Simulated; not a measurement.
Here is an unrelaxed guess for Sc2Al.

```xyz
6
Lattice="4.5400 0.0000 0.0000 -2.2700 3.9317 0.0000 0.0000 0.0000 6.7781" Properties=species:S:1:pos:R:3 pbc="T T T"
Sc    0.0000    0.0000    4.7458
Sc    0.0000    0.0000    2.0323
Sc    2.2700    1.3106    4.8214
Sc    2.2700    1.3106    1.9567
Al    0.0000    0.0000    0.0000
Al    0.0000    2.6211    3.3891
```

All numbers below come from DFT PBE, scalar-relativistic, plane waves, PAW. Plane waves to 420 eV, a k mesh through Γ of 6×6×4 on the computed 6-atom cell and Gaussian smearing (0.10 eV); no spin polarisation.

Formation energies are uncorrected and refer to the elements' standard structures at the same level.

Question: What does a single point on this coarse mesh give?

Answer: The pressure is 21.4 GPa (the mean over three directions, positive in compression), the largest force is 8.01 eV/Å, and the energy is +1.43 eV/atom against the elements. The shortest distance is 2.03 Å.

Question: How much does it gain on relaxing, and where does it end?

Answer: Relaxing gains about 1.5 eV/atom (the start's value is from the coarse mesh, so the gain is rough) in 41 ionic steps and ends at −0.11 eV/atom on the finer mesh. The symmetry stays P-6m2 (No. 187). The volume per atom grows by 10.3 %, from 20.2 to 22.2 Å³. The shortest distance goes from 2.03 Å (Sc–Al) to 3.00 Å (Sc–Al). The ratio c/a of the conventional cell changes by a factor of 3.09. Conventional cell: a = 3.220 Å, c = 14.865 Å. Sc on its first site is surrounded by 3 Al at 3.01 Å and 9 Sc at 3.22–3.28 Å; around Sc on its second site lie 3 Al at 3.00 Å and 9 Sc at 3.22–3.28 Å; Al on its first site is surrounded by 6 Sc at 3.00 Å and 6 Al at 3.22 Å; 1 more site not described.

The last run used collinear spin, a 12×12×4 mesh (in the run's order of axes) for its 6-atom cell and Gaussian smearing of 0.10 eV. Another magnetic order may lie lower. The relaxation can't lower the symmetry of the start. Symmetry constrained the relaxation, so the result can be a saddle point. Another cell of Sc2Al relaxed alike but without spin, in P6_3/mmc (a Materials Project cell), lies 242 meV/atom lower, so this cell isn't the stable form at this level.

Wall time of the runs with 6 atoms in the input, where recorded: PBE single point (2 runs), 4.8 to 18 s each; PBE cell relaxation (3 runs), 48 s to 3.9 min each. They ran on one thread of Intel Xeon Platinum 8488C (Sapphire Rapids). Launch command: `dft run input.yaml --threads 1 --pin off --max-ram 2560MiB --backend cpu --events-out ev --progress --plain --runs-dir out`. Each time covers all that its run computed. The hosts were shared, so the times are rough. The program was a development build.
